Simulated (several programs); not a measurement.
A 10-atom cell of KRb2ScF6 from a published structure, relaxed with r2SCAN in the unnamed code, was computed with several methods. The symmetry is I4/m (No. 87, tetragonal); a = 6.298 Å, c = 9.147 Å in the conventional setting, 18.14 Å³ an atom. K is surrounded by 6 F at 2.55 Å; Rb is surrounded by 8 F at 2.87–3.16 Å; Sc is surrounded by 6 F at 2.02 Å; F is surrounded by 1 Sc at 2.02 Å and 1 K at 2.55 Å and 4 Rb at 3.16 Å; F is surrounded by 1 Sc at 2.02 Å and 1 K at 2.55 Å and 2 Rb at 2.87 Å. No spin polarisation; the structure comes from an open crystallographic database, the properties from the calculation.

```cif
data_structure
_symmetry_space_group_name_H-M 'I4/m'
_symmetry_Int_Tables_number 87
_cell_length_a 6.2976
_cell_length_b 6.2976
_cell_length_c 9.1474
_cell_angle_alpha 90.000
_cell_angle_beta 90.000
_cell_angle_gamma 90.000
_cell_volume 362.78
loop_
_atom_site_label
_atom_site_type_symbol
_atom_site_symmetry_multiplicity
_atom_site_Wyckoff_symbol
_atom_site_fract_x
_atom_site_fract_y
_atom_site_fract_z
_atom_site_occupancy
K1 K 2 b 0.50000 0.50000 0.00000 1
Rb1 Rb 4 d 0.50000 0.00000 0.25000 1
Sc1 Sc 2 a 0.00000 0.00000 0.00000 1
F1 F 4 e 0.00000 0.00000 0.22111 1
F2 F 8 h 0.16206 0.27620 0.00000 1
```

Gaps and times are for a single point on this cell; volume and bulk modulus come from each method's own relaxation or energy curve at fixed shape, which is too stiff where a cell has free coordinates or axes. Times are rough, from shared hosts (Arm Neoverse V2; NVIDIA H100 80GB HBM3), and each method has its own mesh and cell size. A double dagger marks a value from a curve with shape and coordinates held. PM6 (MOPAC), PM7 (MOPAC), GFN1-xTB (tblite) treat a cluster of cells at its zone centre, which samples few k points: where these miss a band edge, the gap comes out too large for that reason alone. Gaps from k meshes are read at a limited set of points (mesh, symmetry points, PBE's band edges), so each method's own least gap may be somewhat smaller. xTB and the PM methods were fitted mostly to molecules, and can miss a solid's gap by electronvolts. Minimal bases can be far off for gaps. Times of the plane-wave rungs are withheld (a dash), since they come from other jobs, hosts and meshes; the meshes of hybrids and Hartree-Fock don't converge their gaps to the digits shown. d marks a direct gap, i an indirect one (no mark: not told apart), a dash a value that wasn't computed or didn't pass its checks.

```json
{"method": "light PBE (260 eV, its own mesh)", "kind": "light plane-wave", "gap (eV)": "6.80 i", "own volume (Å³/atom)": "–", "bulk modulus (GPa)": "–", "atoms computed": "10", "processor time": "2.3 s"}
{"method": "PM6 (MOPAC)", "kind": "semi-empirical", "gap (eV)": "12.86", "own volume (Å³/atom)": "–", "bulk modulus (GPa)": "–", "atoms computed": "cluster", "processor time": "–"}
{"method": "GFN1-xTB (tblite)", "kind": "tight binding", "gap (eV)": "2.82", "own volume (Å³/atom)": "–", "bulk modulus (GPa)": "–", "atoms computed": "cluster", "processor time": "–"}
{"method": "PM7 (MOPAC)", "kind": "semi-empirical", "gap (eV)": "3.33", "own volume (Å³/atom)": "–", "bulk modulus (GPa)": "–", "atoms computed": "cluster", "processor time": "–"}
{"method": "PBE+SOC", "kind": "semilocal", "gap (eV)": "6.77 i", "own volume (Å³/atom)": "–", "bulk modulus (GPa)": "–", "atoms computed": "10", "processor time": "–"}
{"method": "PBE", "kind": "semilocal", "gap (eV)": "6.77 i", "own volume (Å³/atom)": "19.13", "bulk modulus (GPa)": "48‡", "atoms computed": "10", "processor time": "–"}
{"method": "r2SCAN", "kind": "semilocal", "gap (eV)": "7.55 i", "own volume (Å³/atom)": "18.14", "bulk modulus (GPa)": "56‡", "atoms computed": "10", "processor time": "–"}
{"method": "PBE/SZV (CP2K)", "kind": "small basis", "gap (eV)": "4.93 i", "own volume (Å³/atom)": "19.19‡", "bulk modulus (GPa)": "54‡", "atoms computed": "10", "processor time": "–"}
{"method": "PBE0", "kind": "hybrid", "gap (eV)": "9.59 i", "own volume (Å³/atom)": "–", "bulk modulus (GPa)": "–", "atoms computed": "10", "processor time": "–"}
{"method": "HSE06", "kind": "hybrid", "gap (eV)": "8.82 i", "own volume (Å³/atom)": "–", "bulk modulus (GPa)": "–", "atoms computed": "10", "processor time": "–"}
{"method": "PBE/DZVP (CP2K)", "kind": "small basis", "gap (eV)": "6.77 i", "own volume (Å³/atom)": "18.96‡", "bulk modulus (GPa)": "49‡", "atoms computed": "10", "processor time": "–"}
```

Question: How far from the measured values lie the methods that can be set against them?

Answer:
- Volume, measured 18.27 Å³ an atom: PBE +4.7 %, r2SCAN -0.7 %.
The calculations are for a static lattice; samples hold vibrations, temperature and, in optical gaps, excitons. A measured value is shown where most reports agree with it, and only for the quantities listed. Sources: 18.27 Å³ an atom (240 K; Crystallography Open Database).

Only the rows marked +SOC include spin-orbit coupling.
